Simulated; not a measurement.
## Ca$_{2}$AsI: moving As off its site

Ca$_{2}$AsI, R-3m, a = 4.397 Å, c = 22.290 Å (as given, not relaxed at this level: -3.0 GPa, forces to 0.11 eV/Å). The structure is a COD entry; whether it is the stable form wasn't checked. The program: LDA, PAW, 420 eV, Γ-centred 6×6×6 mesh on 4 atoms, Gaussian smearing 0.05 eV; no spin polarisation.

```
Ca As I
1.0
     2.19850    1.26930    7.43000
    -2.19850    1.26930    7.43000
     0.00000   -2.53861    7.43000
Ca As I
2 1 1
Direct
  0.23130 0.23130 0.23130
  0.76870 0.76870 0.76870
  0.50000 0.50000 0.50000
  0.00000 0.00000 0.00000
```

Atom 3 (As) moves by x along the unit vector (0.000, 0.000, 1.000), with its periodic images; all else is held. y is the free energy of the cell over the start, F the force along the path summed over the moved atoms. Symmetry makes y even in x.

| x (Å) | y (meV) | F (eV/Å) |
| --- | --- | --- |
| -0.5000 | 560.8 | 2.15 |
| -0.2500 | ? | ? |
| 0.0000 | 0.0 | 0.00 |
| 0.0625 | 9.1 | -0.29 |
| 0.1250 | 36.5 | -0.58 |
| 0.1875 | 81.8 | -0.87 |
| 0.3125 | 224.8 | -1.42 |
| 0.3750 | 321.4 | -1.67 |
| 0.4375 | 433.7 | -1.92 |

Task: Fit y = c2 x² + c4 x⁴ to the energies of the other rows, give the force constant, and predict energy and force of the missing row.

Result: Least squares on the rows shown. y = 2339.9 x² − 386.79 x⁴. The force constant is 2 c2 = 4.68 eV/Å², for the cell as given, at -3.0 GPa (for all images moving together, not for a lone atom). The force −dy/dx at the missing row is 1.15 eV/Å (computed 1.15). At x = -0.2500 the fit asked for gives 144.7 meV. The run gave 144.7 meV, the same to the digits shown.

Time and hardware: 9 of the runs behind this (LDA single point; inputs of 4 atoms) took 6.5 to 16 s of wall time each (median 11 s), on one thread of Arm Neoverse V2. Launch command: `dft run input.yaml --threads 1 --pin off --max-ram 2560MiB --backend cpu --events-out ev --progress --plain --runs-dir out`. The hosts were shared, so the times are rough. The program was a development build.
